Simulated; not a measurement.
# In2Au under changes of volume

One of the cells (22.907 Å³/atom); the others are scaled copies at fixed shape and fractional positions:

```
CELL_PARAMETERS angstrom
0.00000 3.25100 3.25100
3.25100 0.00000 3.25100
3.25100 3.25100 0.00000
ATOMIC_POSITIONS crystal
Au 0.00000 0.00000 0.00000
In 0.75000 0.75000 0.75000
In 0.25000 0.25000 0.25000
```

* Program: an electronic-structure code
* Functional: r2SCAN
* Potentials or basis: all-electron LAPW, scalar-relativistic
* Cutoff: 240 eV (chosen from the basis error)
* Basis error allowed: 0.002 eV/atom
* k mesh: 7 × 7 × 7
* Occupations: fermi-dirac, width 0.05 eV
* Spin: no spin polarisation

```tsv
volume (Å³/atom)	energy over the lowest point (meV/atom)	pressure (GPa)
21.532	50.61	8.5
21.990	29.73	6.2
22.448	15.09	4.2
22.907	5.76	2.5
23.365	0.93	1.1
23.823	0.00	-0.2
24.281	?	?
```

Q: What does the run at 24.281 Å³/atom give?

A: Energy over the lowest point 2.13 meV/atom; pressure -1.2 GPa.

Worked out: A Birch-Murnaghan fit of order 3 (a polynomial in V^(-2/3)) to the other rows has its minimum at 23.72 Å³/atom with B0 = V·E''(V) = 61 GPa (rough, since the energies scatter). It gives 2.29 meV/atom at 24.281 Å³/atom, against the run's 2.13, and -dE/dV = -1.3 GPa, against -1.2.

Energies are extrapolated to zero smearing.

Timing: 7 timed runs behind this (r2SCAN single point; inputs of 3 atoms) needed 8.6 to 10 s of wall time each (median 9.7 s), on 2 threads of Arm Neoverse V2. Launch command: `dft run input.yaml --threads 2 --pin off --max-ram 8192MiB --backend cpu --events-out ev --progress --plain --runs-dir out`. The hosts were shared, and the program was a development build.
